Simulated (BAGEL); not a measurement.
# C3H6O (acetone) at 6 levels

Wanted: a comparison of 6 runs (HF/STO-3G, HF/3-21G, HF/def2-SVP, HF/aug-cc-pVDZ, B3LYP/6-31G*, RI-MP2/cc-pVTZ) of C3H6O (acetone). 

The results are computed with BAGEL 1.2.2.

1 further run of the same task is left out (set aside as unsound or not needed).

**Experimental background.**

The most precise data for acetone, $\mathrm{CH_3C(O)CH_3}$, are its rotational constants. For the ground vibrational state of the main isotopologue, $A = 10165.21778(28)$, $B = 8515.16307(25)$ and $C = 4910.19878(21)$ MHz, quoted from earlier work [2]. For $\mathrm{^{13}CH_3C(O)CH_3}$, millimetre and submillimetre absorption of an enriched gas sample gave $A = 10083.03346(8)$, $B = 8277.506507(96)$ and $C = 4811.468723(58)$ MHz, in a fit reaching 1100 GHz [2]. Both sets come from the ERHAM internal-rotation model in A-reduction, with standard errors in parentheses [2]. The substitution lowers $A$, $B$ and $C$ by 82.2, 237.7 and 98.7 MHz; a calculated geometry should reproduce these differences closely, with no change in its electronic energy surface.

Two torsionally excited states of the main isotopologue were fitted from room-temperature spectra; the constants are effective ones, and the authors advise caution with the excited-state model [1]. For $v_{12}=1$, $A = 10177.0066(33)$, $B = 8502.9735(21)$ and $C = 4910.3451(15)$ MHz [1]. For $v_{17}=1$, $A = 10191.123(98)$ and $B = 8480.859(81)$ MHz [1]. Relative to the ground state, $A$ rises by 11.8 and 25.9 MHz and $B$ falls by 12.2 and 34.3 MHz, so a single torsional quantum moves these constants by far more than the fitting errors.

The dipole moment is $2.93 \pm 0.03$ D along the $b$ inertial axis, an earlier result that two papers quote [1][2]. As this is the only nonzero component [2], it can be compared directly with a calculated total moment. The effective barrier to methyl internal rotation, derived in earlier work for the main isotopologue, is $249.232\ \mathrm{cm^{-1}}$ [2].

The vibrational data are coarser. Acetone vapour in humid air absorbs near 2970, 1735, 1435, 1365, 1217 and $1092\ \mathrm{cm^{-1}}$, an attribution that rests on a database [4]. A peak at $1738\ \mathrm{cm^{-1}}$, which emerged when 2-propanol was heated over alumina, was assigned to the C=O stretch of acetone [5]. It agrees with the 1735 band to $3\ \mathrm{cm^{-1}}$.

Acetone diluted 1:10 in porous $\mathrm{N_2}$ ice at 11 K, measured by FTIR transmission before irradiation, has its C=O stretch at $1710.9\ \mathrm{cm^{-1}}$ [3]. This is 24 to $27\ \mathrm{cm^{-1}}$ below the gas values, probably because of the surroundings, so the gas values are the better reference for a free molecule. Other bands of the ice include the $\mathrm{CC_2}$ symmetric and antisymmetric stretches at 791.8 and $1229.0\ \mathrm{cm^{-1}}$, $\mathrm{CH_3}$ rocking at 871.3, 897.9 and $1096.8\ \mathrm{cm^{-1}}$, and asymmetric $\mathrm{CH_3}$ stretches at 2970.2 and $3006.3\ \mathrm{cm^{-1}}$ [3]. Bands at 1366.2 and $1419.7\ \mathrm{cm^{-1}}$ are both assigned to symmetric $\mathrm{CH_3}$ deformation [3]; for the second this is unusual, since acetone bands above $1400\ \mathrm{cm^{-1}}$ normally belong to asymmetric deformations.

A static calculation yields equilibrium rotational constants, which differ from the ground-state ones by up to about 1 %, and harmonic wavenumbers, which lie above the observed fundamentals by roughly $30\ \mathrm{cm^{-1}}$ for C=O and by some 4 % for the C–H stretches.

Sources

[1] "Laboratory rotational spectroscopy of isotopic acetone, CH$_3^{13}$C(O)CH$_3$ and $^{13}$CH$_3$C(O)CH$_3$, and astronomical search in Sagittarius B2(N2)" (2019, arXiv:1907.08073)
[2] "LLWP -- A new Loomis-Wood Software at the Example of Acetone-13C1" (2022, arXiv:2207.13953)
[3] "Chemical reactions in the nitrogen-acetone ice induced by cosmic ray analogs: relevance for the Solar System" (2017, arXiv:1712.01829)
[4] "In situ IR spectroscopy data and effect of the operational parameters on the photocatalytic activity of N-doped TiO2" (2019, doi:10.1016/j.dib.2019.103917)
[5] "Na-Influenced Bulk and Surface Properties of the So-Called Iota(ι)-Alumina: Spectroscopy and Microscopy Studies" (2021, doi:10.3389/fchem.2021.633877)

The runs below aren't set against these values.

### Step 1. Starting point

C3H6O: 10 atoms, total charge 0, spin state singlet. As SMILES, `CC(C)=O`. Geometry: relaxed at PBE0-D4/def2-TZVP.

Bond lengths: C1–C2 1.506 Å, C2–C3 1.506 Å, C2–O4 1.206 Å, C1–H5 1.093 Å, C1–H6 1.094 Å, C1–H7 1.088 Å, C3–H8 1.094 Å, C3–H9 1.088 Å, C3–H10 1.093 Å. Some angles: C1–C2–C3 116.4°, C1–C2–O4 121.8°, C3–C2–O4 121.8°, C2–C1–H5 110.6°, C2–C1–H6 109.7°, C2–C1–H7 110.1°, C2–C3–H8 109.7°, C2–C3–H9 110.1°, C2–C3–H10 110.6°, H5–C1–H6 106.8°.

### Step 2. The energy at HF/STO-3G (run 1)

File input.json:

```json
{ "bagel": [

{
  "title": "molecule",
  "basis": "sto-3g",
  "df_basis": "qzvpp-jkfit",
  "geometry": [
    { "atom": "C", "xyz": [    -1.44280590,     1.59436193,    -1.14422917 ] },
    { "atom": "C", "xyz": [     0.94108361,     0.08825021,    -0.75702429 ] },
    { "atom": "C", "xyz": [     0.99229519,    -1.63688077,     1.50630069 ] },
    { "atom": "O", "xyz": [     2.71175699,     0.25473508,    -2.18093292 ] },
    { "atom": "H", "xyz": [    -3.09404858,     0.35243392,    -1.15518958 ] },
    { "atom": "H", "xyz": [    -1.69791892,     2.91169001,     0.42896783 ] },
    { "atom": "H", "xyz": [    -1.33754815,     2.64448274,    -2.90942234 ] },
    { "atom": "H", "xyz": [    -0.44200694,    -3.11067817,     1.29181678 ] },
    { "atom": "H", "xyz": [     2.84725035,    -2.50502095,     1.69281666 ] },
    { "atom": "H", "xyz": [     0.52175338,    -0.59337400,     3.22651839 ] }
  ]
},

{
  "title": "hf",
  "df": false
},

{
  "title": "print",
  "file": "orbitals.molden",
  "orbitals": true
}

]}
```

Launch:

```console
BAGEL_NUM_THREADS=1 BAGEL input.json > input.out
```

Output:

```text
* using 1 threads per process

  ===============================================================
  ===============================================================

  *** Geometry ***

  { "atom" : "C", "xyz" : [     -1.442806,      1.594362,     -1.144229 ] },
  { "atom" : "C", "xyz" : [      0.941084,      0.088250,     -0.757024 ] },
  { "atom" : "C", "xyz" : [      0.992295,     -1.636881,      1.506301 ] },
[... 6 lines of this table left out ...]
  { "atom" : "H", "xyz" : [      0.521753,     -0.593374,      3.226518 ] },

  Number of auxiliary basis functions:      410

  Since a DF basis is specified, we compute 2- and 3-index integrals:
    o Being stored without compression. Storage requirement is 0.002 GB

  Number of basis functions:       26
  Number of electrons      :       32

    * METHOD: MOLECULE                             0.12

  *** RHF ***

  === Nuclear Repulsion ===
   119.9187136715

      * DIIS with orbital gradients will be used.

  === RHF iteration (sto-3g) ===
      0       -189.06372916          0.03644719           0.05
      1       -189.48886883          0.01042435           0.05
      2       -189.52564834          0.00533007           0.05
[... 11 lines of this table left out ...]
     14       -189.53317028          0.00000000           0.03
    * SCF iteration converged.

    * Permanent dipole moment:
           (    0.584686,     0.054871,    -0.470269) a.u.

    * METHOD: HF                                   0.67

    * METHOD: PRINT                                0.00

  ===============================================================
```

Wall time 0.97 s (1 thread of Arm Neoverse V2, shared host); peak memory 0.081 GiB.

### Step 3. A single-point energy at HF/3-21G (run 2)

File input.json:

```json
{ "bagel" : [

{
  "title" : "molecule",
  "basis" : "3-21g",
  "df_basis" : "qzvpp-jkfit",
  "angstrom" : true,
  "geometry" : [
    { "atom" : "C", "xyz" : [   -0.763500,    0.843700,   -0.605500 ] },
    { "atom" : "C", "xyz" : [    0.498000,    0.046700,   -0.400600 ] },
    { "atom" : "C", "xyz" : [    0.525100,   -0.866200,    0.797100 ] },
    { "atom" : "O", "xyz" : [    1.435000,    0.134800,   -1.154100 ] },
    { "atom" : "H", "xyz" : [   -1.637300,    0.186500,   -0.611300 ] },
    { "atom" : "H", "xyz" : [   -0.898500,    1.540800,    0.227000 ] },
    { "atom" : "H", "xyz" : [   -0.707800,    1.399400,   -1.539600 ] },
    { "atom" : "H", "xyz" : [   -0.233900,   -1.646100,    0.683600 ] },
    { "atom" : "H", "xyz" : [    1.506700,   -1.325600,    0.895800 ] },
    { "atom" : "H", "xyz" : [    0.276100,   -0.314000,    1.707400 ] }
  ]
},
{
  "title" : "hf",
  "df" : false
},
{
  "title" : "print",
  "file" : "orbitals.molden",
  "orbitals" : true
}

]}
```

Launch:

```console
BAGEL_NUM_THREADS=1 BAGEL input.json > input.out
```

Output:

```text
* using 1 threads per process

  ===============================================================
  ===============================================================

  *** Geometry ***

  { "atom" : "C", "xyz" : [     -1.442806,      1.594362,     -1.144229 ] },
  { "atom" : "C", "xyz" : [      0.941084,      0.088250,     -0.757024 ] },
  { "atom" : "C", "xyz" : [      0.992295,     -1.636881,      1.506301 ] },
[... 6 lines of this table left out ...]
  { "atom" : "H", "xyz" : [      0.521753,     -0.593374,      3.226518 ] },

  Number of auxiliary basis functions:      410

  Since a DF basis is specified, we compute 2- and 3-index integrals:
    o Being stored without compression. Storage requirement is 0.008 GB

  Number of basis functions:       48
  Number of electrons      :       32

    * METHOD: MOLECULE                             0.13

  *** RHF ***

  === Nuclear Repulsion ===
   119.9187136034

      * DIIS with orbital gradients will be used.

  === RHF iteration (3-21g) ===
      0       -180.05016314          0.04946676           0.05
      1       -189.93794989          0.07006244           0.05
      2       -190.69237062          0.02995218           0.05
[... 13 lines of this table left out ...]
     16       -190.88662501          0.00000001           0.04
    * SCF iteration converged.

    * Permanent dipole moment:
           (    0.953311,     0.089442,    -0.766793) a.u.

    * METHOD: HF                                   0.85

    * METHOD: PRINT                                0.00

  ===============================================================
```

It took 1.1 s on 1 thread of Arm Neoverse V2, shared host; peak memory 0.081 GiB.

### Step 4. A single-point energy at HF/def2-SVP (run 3)

File calc.json:

```json
{ "bagel" : [

{
  "title" : "molecule",
  "basis" : "svp",
  "df_basis" : "qzvpp-jkfit",
  "angstrom" : true,
  "geometry" : [
    { "atom" : "C", "xyz" : [      -0.763500,       0.843700,      -0.605500 ] },
    { "atom" : "C", "xyz" : [       0.498000,       0.046700,      -0.400600 ] },
    { "atom" : "C", "xyz" : [       0.525100,      -0.866200,       0.797100 ] },
    { "atom" : "O", "xyz" : [       1.435000,       0.134800,      -1.154100 ] },
    { "atom" : "H", "xyz" : [      -1.637300,       0.186500,      -0.611300 ] },
    { "atom" : "H", "xyz" : [      -0.898500,       1.540800,       0.227000 ] },
    { "atom" : "H", "xyz" : [      -0.707800,       1.399400,      -1.539600 ] },
    { "atom" : "H", "xyz" : [      -0.233900,      -1.646100,       0.683600 ] },
    { "atom" : "H", "xyz" : [       1.506700,      -1.325600,       0.895800 ] },
    { "atom" : "H", "xyz" : [       0.276100,      -0.314000,       1.707400 ] }
  ]
},

{ "title" : "hf", "df" : false },

{ "title" : "print", "file" : "orbitals.molden", "orbitals" : true }

]}
```

Launch:

```console
BAGEL_NUM_THREADS=1 BAGEL calc.json > calc.out
```

Output:

```text
* using 1 threads per process

  ===============================================================
  ===============================================================

  *** Geometry ***

  { "atom" : "C", "xyz" : [     -1.442806,      1.594362,     -1.144229 ] },
  { "atom" : "C", "xyz" : [      0.941084,      0.088250,     -0.757024 ] },
  { "atom" : "C", "xyz" : [      0.992295,     -1.636881,      1.506301 ] },
[... 6 lines of this table left out ...]
  { "atom" : "H", "xyz" : [      0.521753,     -0.593374,      3.226518 ] },

  Number of auxiliary basis functions:      410

  Since a DF basis is specified, we compute 2- and 3-index integrals:
    o Being stored without compression. Storage requirement is 0.024 GB

  Number of basis functions:       86
  Number of electrons      :       32

    * METHOD: MOLECULE                             0.17

  *** RHF ***

  === Nuclear Repulsion ===
   119.9187136034

      * DIIS with orbital gradients will be used.

  === RHF iteration (svp) ===
      0       -176.99624215          0.04195796           0.41
      1       -190.01801313          0.05571389           0.41
      2       -191.47171802          0.02624987           0.40
[... 13 lines of this table left out ...]
     16       -191.81867830          0.00000001           0.30
    * SCF iteration converged.

    * Permanent dipole moment:
           (    1.003488,     0.094195,    -0.807113) a.u.

    * METHOD: HF                                   6.30

    * METHOD: PRINT                                0.01

  ===============================================================
```

It took 6.9 s on 1 thread of Arm Neoverse V2, shared host; peak memory 0.081 GiB.

Runs 4 to 5 aren't shown in full; the table further down has their settings and results.

### Step 5. The energy at RI-MP2/cc-pVTZ (density fitting with qzvpp-jkfit) (run 6)

File calc.json:

```json
{ "bagel" : [

{
  "title" : "molecule",
  "basis" : "cc-pvtz.json",
  "df_basis" : "qzvpp-jkfit",
  "angstrom" : "false",
  "geometry" : [
    { "atom" : "C", "xyz" : [    -1.44280590,     1.59436193,    -1.14422917 ] },
    { "atom" : "C", "xyz" : [     0.94108361,     0.08825021,    -0.75702429 ] },
    { "atom" : "C", "xyz" : [     0.99229519,    -1.63688077,     1.50630069 ] },
    { "atom" : "O", "xyz" : [     2.71175699,     0.25473508,    -2.18093292 ] },
    { "atom" : "H", "xyz" : [    -3.09404858,     0.35243392,    -1.15518958 ] },
    { "atom" : "H", "xyz" : [    -1.69791892,     2.91169001,     0.42896783 ] },
    { "atom" : "H", "xyz" : [    -1.33754815,     2.64448274,    -2.90942234 ] },
    { "atom" : "H", "xyz" : [    -0.44200694,    -3.11067817,     1.29181678 ] },
    { "atom" : "H", "xyz" : [     2.84725035,    -2.50502095,     1.69281666 ] },
    { "atom" : "H", "xyz" : [     0.52175338,    -0.59337400,     3.22651839 ] }
  ]
},

{ "title" : "hf" },

{ "title" : "mp2", "ncore" : 4 }

]}
```

The basis set cc-pVTZ is read from a file made from the Basis Set Exchange's data (not shown).

Launch:

```console
BAGEL_NUM_THREADS=1 BAGEL calc.json > calc.out
```

Output:

```text
* using 1 threads per process

  ===============================================================
  ===============================================================

  *** Geometry ***

  { "atom" : "C", "xyz" : [     -1.442806,      1.594362,     -1.144229 ] },
  { "atom" : "C", "xyz" : [      0.941084,      0.088250,     -0.757024 ] },
  { "atom" : "C", "xyz" : [      0.992295,     -1.636881,      1.506301 ] },
[... 6 lines of this table left out ...]
  { "atom" : "H", "xyz" : [      0.521753,     -0.593374,      3.226518 ] },

[... 23 lines left out ...]
    * SCF iteration converged.
[... 1 line left out ...]
    * Permanent dipole moment:
[... 2 lines left out ...]
    * METHOD: HF                                   2.70

  *** RHF ***

  === Nuclear Repulsion ===
   119.9187136715

      * DIIS with orbital gradients will be used.

  === RHF iteration (cc-pvtz.json) ===
      0       -192.03417879          0.00000001           0.16
    * SCF iteration converged.

    * Permanent dipole moment:
           (    1.002271,     0.094127,    -0.806110) a.u.

  === DF-MP2 calculation ===

    * freezing 4 orbitals
    * 3-index integral transformation done
    * assembly done

      MP2 correlation energy:   -0.7393319203      0.22

      MP2 total energy:       -192.7735107123

    * METHOD: MP2                                  0.60

  ===============================================================
```

Run time: 3.9 s. Hardware: 1 thread of Arm Neoverse V2, shared host; peak memory 0.26 GiB.

### Step 6. Overview of the runs

```csv
run,level,integral approximation,Cartesian functions,energy (Eh),dipole moment (D),HOMO energy (eV),LUMO energy (eV),wall time
1,HF/STO-3G,none,no,-189.533170,1.91,-8.81,8.17,0.97 s
2,HF/3-21G,none,no,-190.886625,3.12,-10.95,4.56,1.1 s
3,HF/def2-SVP,none,no,-191.818678,3.28,-11.26,4.24,6.9 s
4,HF/aug-cc-pVDZ (density fitting with qzvpp-jkfit),qzvpp-jkfit,no,-191.988939,3.39,-11.24,0.85,2.2 s
5,"B3LYP/6-31G* (density fitting with qzvpp-jkfit, Cartesian functions)",qzvpp-jkfit,yes,-193.155199,2.79,–,–,14 s
6,RI-MP2/cc-pVTZ (density fitting with qzvpp-jkfit),qzvpp-jkfit,no,-192.773511,–,–,–,3.9 s
```

### Step 7. What came out

```
                                          quantity          value
                               run 6: total energy  -192.77351 Eh
run 6: correlation energy (4 core orbitals frozen)     -739.3 mEh
```

**Reading.** Over runs 1, 2, 3, 4, 5 the dipole moment (its size) runs from 1.91 D (HF/STO-3G) to 3.39 D (HF/aug-cc-pVDZ). Over runs 1, 2, 3, 4 the HOMO–LUMO gap runs from 12.09 eV (HF/aug-cc-pVDZ) to 16.98 eV (HF/STO-3G). In run 1 the basis is minimal, so the values are rough. All runs together took 29 s, the longest 14 s.
